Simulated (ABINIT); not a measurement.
Set up this calculation in ABINIT 10.8.3 (patched build), as the native input.

- Task: single point
- Functional: PBEsol
- Potentials or basis: PseudoDojo NC SR PBEsol v0.4.1 standard
- Cutoff: 1252 eV
- k mesh: 7 × 7 × 7
- Occupations: fermi-dirac, width 0.05 eV
- Spin: no spin polarisation

CuAu3:

```
CELL_PARAMETERS angstrom
3.98000 0.00000 0.00000
0.00000 3.98000 0.00000
0.00000 0.00000 3.98000
ATOMIC_POSITIONS crystal
Au 0.52201 0.49983 0.99671
Au 0.49135 0.99340 0.49211
Au 0.00488 0.49655 0.48390
Cu 0.00104 0.00460 0.00834
```

The cell isn't the ideal one: atoms moved at random, drawn with an rms of 0.05 Å.

These files were run (other wordings do the same):

run.abi

```
# Pseudopotentials
pp_dirpath "./"
pseudos "Au.upf, Cu.upf"

# Structure
acell 7.521109976 7.521109976 7.521109976
rprim
     1.0000000000     0.0000000000     0.0000000000
     0.0000000000     1.0000000000     0.0000000000
     0.0000000000     0.0000000000     1.0000000000
ntypat 2
znucl 79 29
natom 4
typat 1 1 1 2
xred
     0.5220100000     0.4998260000    -0.0032870000
     0.4913490000    -0.0066040000     0.4921100000
     0.0048820000     0.4965450000     0.4838950000
     0.0010370000     0.0045990000     0.0083420000
chkprim 0
chksymtnons 0
tolsym 1.0e-6

# Plane-wave basis
ecut 46.0

# k points
kptopt 1
ngkpt 7 7 7
nshiftk 1
shiftk 0.0 0.0 0.0

# Exchange and correlation
ixc -116133

# Bands and occupations
nband 46
occopt 3
tsmear 0.05 eV

# SCF cycle
nstep 100
tolvrs 1.0e-10

# Output
iomode 3
prtwf 0
prtden 0
prteig 0
prtebands 0
enunit 1
```

Potentials or basis: PseudoDojo NC SR PBEsol v0.4.1 standard.

The run is started by

```bash
$ mpirun --bind-to none -np 4 abinit run.abi > log 2>&1
```

It gave:

```json
{"Pressure": "-0.7 GPa", "Largest force": "0.621 eV/Å", "Band gap on the k mesh": "none (metal or under the smearing width)", "Valence electrons inside the program's atomic spheres": "Au 15.56; Cu 17.29"}
```

It took 9.5 min on 4 MPI ranks on Intel(R) Xeon(R) 6975P-C (Granite Rapids), on a shared host, peak memory 1.1 GiB a rank.
